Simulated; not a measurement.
# Response of SbAs to small distortions

```yaml
crystal:
  lattice:
    - [2.01275, 1.16206, 3.61233]
    - [-2.01275, 1.16206, 3.61233]
    - [0.00000, -2.32412, 3.61233]
  atoms:
    - { symbol: Sb, position: [0.50000, 0.50000, 0.50000] }
    - { symbol: As, position: [0.00000, 0.00000, 0.00000] }
```

Atoms are numbered in the order listed.

The cell is COD entry 9001315, as deposited and not checked against the literature; nothing was relaxed.

No spin–orbit coupling, which matters for the heavy atoms here.

Theory: DFT, PBE, all-electron PAW with datasets made for the crystal, scalar-relativistic.

The runs use a Γ-centred 11×11×11 k mesh, Fermi–Dirac smearing of 0.05 eV, cutoff 180 eV (chosen by the program for this cell), no spin polarisation.

The unchanged cell is at -1.07 GPa.

In a metal, stresses and small energies carry noise from the k mesh.

x, y and z are the Cartesian axes of the cell as listed; fractional coordinates follow a strain, and an engineering shear is twice the off-diagonal strain component.

With z strained by +3 % at fixed volume: energy change +23 meV/atom; stress change (xx, yy, zz, yz, xz, xy) 0.46, 0.46, -1.55, 0.00, 0.00, 0.00 GPa, compression positive.

With z strained by -4 % at fixed volume: energy change -17 meV/atom; stress change (xx, yy, zz, yz, xz, xy) -0.71, -0.71, 1.94, 0.00, 0.00, 0.00 GPa, compression positive.

With this change (atom 2 (As) moved by (0.0000, 0.0000, 0.1200) Å), what becomes of the energy and stress and forces?

Energy change -18 meV/atom; stress change (xx, yy, zz, yz, xz, xy) 0.36, 0.36, 0.70, 0.00, 0.00, 0.00 GPa, compression positive; change of the force on As2 (0.000, 0.000, 0.527) eV/Å.

What force constant does this one finite step give for As2 along its displacement (all its periodic images move with it)?

k = −ΔF·u/|u|² = -4.40 eV/Å², so the force pushes the atom further, a sign of instability along this zone-centre pattern.

Timing: 4 timed runs behind this (inputs of 2 atoms) took 9.5 to 15 s of wall time each, on one thread of Intel Xeon Platinum 8375C (Ice Lake) or Intel Xeon Platinum 8488C (Sapphire Rapids). Launch command: `dft run input.yaml --threads 1 --pin off --max-ram 2048MiB --backend cpu --events-out ev --progress --plain --runs-dir out`. The hosts were shared, so the times are rough. The program was a development build.
